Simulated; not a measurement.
A first try at a dry run that shows the plan of CaTa2Bi2O9, space group I4/mmm, using the program through its Python package.

Script `cata2bi2o9_plan.py`:
```python
# -*- coding: utf-8 -*-
'''What the engine would do for CaTa2Bi2O9, without solving.'''

import dft as az


def main():
    cell = (
        az.Lattice.of((-1.893033, 1.893033, 13.200613), (1.893033, -1.893033, 13.200613), (1.893033, 1.893033, -13.200613))
        .atom('Ca', (0.5, 0.5, 0.0))
        .atom('Ta', (0.920462, 0.920462, 0.0))
        .atom('Ta', (0.079538, 0.079538, 0.0))
        .atom('Bi', (0.200013, 0.200013, 0.0))
        .atom('Bi', (0.799987, 0.799987, 0.0))
        .atom('O', (0.434817, 0.934817, 0.5))
        .atom('O', (0.34507, 0.34507, 0.0))
        .atom('O', (0.75, 0.25, 0.5))
        .atom('O', (0.25, 0.75, 0.5))
        .atom('O', (0.934817, 0.434817, 0.5))
        .atom('O', (0.565183, 0.065183, 0.5))
        .atom('O', (0.065183, 0.565183, 0.5))
        .atom('O', (0.65493, 0.65493, 0.0))
        .atom('O', (0.0, 0.0, 0.0))
    )

    calc = (
        cell.calculation()
        .basis(510)
        .kpoints(4, 4)
        .functional(az.Functional.PBESOL)
        .occupations('fixed')
    )
    session = calc.session()
    print('features:', ', '.join(session.active_features))
    print('SCF threshold (eV):', session.dr2_threshold)
    planned = session.plan(dry_run=True)
    told = planned.describe()
    for name in ('ecut_ev', 'ecutrho_ev', 'n_bands', 'nominal_top_band', 'n_pw_range', 'fft_dense', 'fft_smooth', 'n_sym_ops', 'cell_volume_ang3'):
        print(f'{name:18s} {told[name]}')
    for notice in planned.prep()['deck_notices']:
        print('resolved:', notice['kind'])


if __name__ == '__main__':
    main()
```

```console
$ python cata2bi2o9_plan.py
Traceback (most recent call last):
  File "cata2bi2o9_plan.py", line 45, in <module>
    main()
    ~~~~^^
  File "cata2bi2o9_plan.py", line 29, in main
    .kpoints(4, 4)
     ~~~~~~~^^^^^^
  ...
dft.errors.InputError: .kpoints: what is read by position is the divisions, one whole number for all three axes or three, or the one word "gamma", got (4, 4). The rest is named: spacing=, density=, length=, shift= (mesh steps: half a step is 0.5), center=, and points= for k-points listed one by one  [kpoints.mp_grid.grid]
$ echo $?
1
```
(Library frames cut from the traceback.)

What is wrong, and how is it mended?

The fault: the mesh has two divisions, not one or three. The correction:

```diff
--- before
+++ after
@@ -28,3 +28,3 @@
         .basis(510)
-        .kpoints(4, 4)
+        .kpoints(6, 6, 6, center='gamma')
         .functional(az.Functional.PBESOL)
```

The mended script runs so:

Running `python cata2bi2o9_plan.py` prints:
```text
features: AnyPaw, Paw, PbeFamilyXc, StepOccupations
SCF threshold (eV): 1e-07
ecut_ev            510.0
ecutrho_ev         2040.0
n_bands            74
nominal_top_band   60
n_pw_range         [4876, 4976]
fft_dense          [30, 30, 100]
fft_smooth         [27, 27, 100]
n_sym_ops          16
cell_volume_ang3   189.22149090719785
resolved: cutoff_auto_derived
resolved: fft_grid_basis_resolved
resolved: n_bands_auto_derived
resolved: mixing_algorithm_auto_resolved
resolved: check_enabled
```

The structure comes from a database and needn't be a stable phase.

(A comment or docstring line of the script was reworded after the run, the code is as it ran.)
